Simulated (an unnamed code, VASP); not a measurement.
## Two plane-wave programs on EuZnGe

File INCAR:

```
ALGO     = Normal         # electronic algorithm
EDIFF    = 1E-6           # SCF threshold, eV
ENCUT    = 520            # plane-wave cutoff, eV
GGA      = PE             # functional
ISIF     = 2              # what is computed and relaxed
ISMEAR   = -1             # smearing method
ISPIN    = 2              # spin polarisation
LASPH    = True           # aspherical terms in the spheres
LCHARG   = True           # write CHGCAR
LELF     = True           # ELF
LMAXMIX  = 6              # l up to which the mixer works
LORBIT   = 11             # projections on sites
LREAL    = False          # projectors in reciprocal space
LVHAR    = True         
LWAVE    = False          # write WAVECAR
MAGMOM   = 8.5 8.5 0 0 0 0 # initial moments
NELM     = 150            # most SCF steps
PREC     = Accurate       # precision mode
SIGMA    = 0.05           # smearing width, eV
```

File KPOINTS:

```
k-points
0
Gamma
  7 7 3
```

File POSCAR:

```
EuZnGe
1.0
    4.2801082499      0.0000000000      0.0000000000
   -2.1400541250      3.7066824754      0.0000000000
    0.0000000000      0.0000000000      8.6623207800
Eu Ge Zn
2 2 2
Direct
    0.0000000000      0.0000000000      0.0000000000
    0.0000000000      0.0000000000      0.5000000000
    0.3333333333      0.6666666667      0.7500000000
    0.6666666667      0.3333333333      0.2500000000
    0.3333333333      0.6666666667      0.2500000000
    0.6666666667      0.3333333333      0.7500000000
```

Contents of input.yaml:

```yaml
crystal:
  lattice:
    - [4.2801082499, 0.0, 0.0]
    - [-2.140054125, 3.7066824754, 0.0]
    - [0.0, 0.0, 8.66232078]
  atoms:
    - { symbol: Eu, position: [0.0, 0.0, 0.0], spin: 8.5 }
    - { symbol: Eu, position: [0.0, 0.0, 0.5], spin: 8.5 }
    - { symbol: Ge, position: [0.3333333333, 0.6666666667, 0.75] }
    - { symbol: Ge, position: [0.6666666667, 0.3333333333, 0.25] }
    - { symbol: Zn, position: [0.3333333333, 0.6666666667, 0.25] }
    - { symbol: Zn, position: [0.6666666667, 0.3333333333, 0.75] }
hamiltonian:
  xc: pbe
  pseudopotentials: { kind: paw }
magnetization:
  spin_polarized: true
kpoints:
  mp_grid: { grid: [7, 7, 3] }
scf:
  occupations: { method: fermi_dirac, width: 0.05 }
output:
  forces: true
  stress: true
  eigenvalues: true
```

The cell is a database's computed one.

Alike in both runs: task single point; functional PBE; k mesh 7 × 7 × 3; occupations fermi-dirac, width 0.05 eV; collinear spin, ferromagnetic start.

|  | VASP | unnamed code |
| --- | --- | --- |
| version | VASP 6.6.1 | unnamed code |
| potentials or method | VASP PAW PBE potentials, release 64 (Eu, Ge_d, Zn) | unnamed-code PAW |
| plane-wave cutoff (eV) | 520 | 420 |
| valence electrons in the cell | 86 | 86 |

VASP gave:

- gap on the k mesh at the Fermi level (eV): none
- pressure (GPa): 0.4
- largest component of the traceless stress (GPa): 1.20
- net moment per atom (μB): 2.35
- size of the moment on the site where the two differ most (μB): 6.55

Q: Estimate the unnamed code's values.

A: gap on the k mesh at the Fermi level (eV): none; pressure (GPa): 0.5; largest component of the traceless stress (GPa): 1.13; net moment per atom (μB): 2.35; size of the moment on the site where the two differ most (μB): 6.77.

Site moments also hang on the region over which each program counts them. A gap of «none» marks a metal or a gap that the smearing closes. With one functional, cell and mesh, what is left measures potentials, basis and numerics.

Caveats: spin-orbit coupling is left out, which moves the levels of the heavy elements; without U or exact exchange the f levels are misplaced, which can shift volumes. The state reached can hang on the start; a lower one may exist.

How long it took:

- unnamed code: 16 s of wall time on 2 threads of an Arm Neoverse V2, started by `dft run input.yaml --threads 2 --pin off --max-ram 5120MiB --backend cpu --events-out ev --progress --plain --runs-dir out`.

Each time is that of a single run on a host shared with other jobs, which can slow it. A time includes anything else that the run computed. The unnamed code was a development build. These times show the scale of the cost.
